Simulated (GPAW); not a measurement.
The system is GaAs.

```
As Ga
1.0
     3.99359    0.00000    0.00000
    -1.99680    3.45855    0.00000
     0.00000    0.00000    6.58611
As Ga
2 2
Direct
  0.66667 0.33333 0.87402
  0.33333 0.66667 0.37402
  0.66667 0.33333 0.49998
  0.33333 0.66667 0.99998
```

Measurements of this composition are mostly on another form, of space group No. 216.

* Program: GPAW 26.7.0
* Task: relaxation of cell and atoms
* Functional: PW91
* Potentials or basis: PAW data sets generated in the run's folder for this functional
* Cutoff: 600 eV
* Basis: pw
* k mesh: 6 × 6 × 3
* Occupations: fermi-dirac, width 0.05 eV
* Spin: no spin polarisation

At the start: pressure 3.5 GPa; volume 22.74 Å³/atom.

Problem. How do energy, volume and symmetry change on relaxing?

Solution. Over 6 steps the energy falls by 12.0 meV/atom and the volume is 23.93 Å³/atom (+5.2 %); space group P6_3mc (No. 186, to 0.05 Å).

Step by step:
```tsv
step	energy change (eV)	largest force (eV/Å)	pressure (GPa)	volume (Å³)
1	0.0000	0.0235	3.50	90.97
2	-0.0100	0.0142	3.08	91.45
3	-0.0477	0.0310	0.26	95.28
4	-0.0480	0.0244	0.03	95.64
5	-0.0481	0.0163	-0.01	95.70
6	-0.0481	0.0050	-0.02	95.72
```

Final structure:
```cif
data_structure
_symmetry_space_group_name_H-M 'P 1'
_symmetry_Int_Tables_number 1
_cell_length_a 4.0627
_cell_length_b 4.0627
_cell_length_c 6.6966
_cell_angle_alpha 90.000
_cell_angle_beta 90.000
_cell_angle_gamma 120.000
_cell_volume 95.72
loop_
_atom_site_label
_atom_site_type_symbol
_atom_site_fract_x
_atom_site_fract_y
_atom_site_fract_z
_atom_site_occupancy
As1 As 0.66667 0.33333 0.87391 1
As2 As 0.33333 0.66667 0.37391 1
Ga1 Ga 0.66667 0.33333 0.50009 1
Ga2 Ga 0.33333 0.66667 0.00009 1
```

Caveat: the real-space grid changes only in steps as the cell moves.

Time and hardware: the PW91 cell relaxation behind this (4 atoms in its input) took 1.9 min of wall time on one thread of Arm Neoverse V1. The host was shared, so the time is rough.
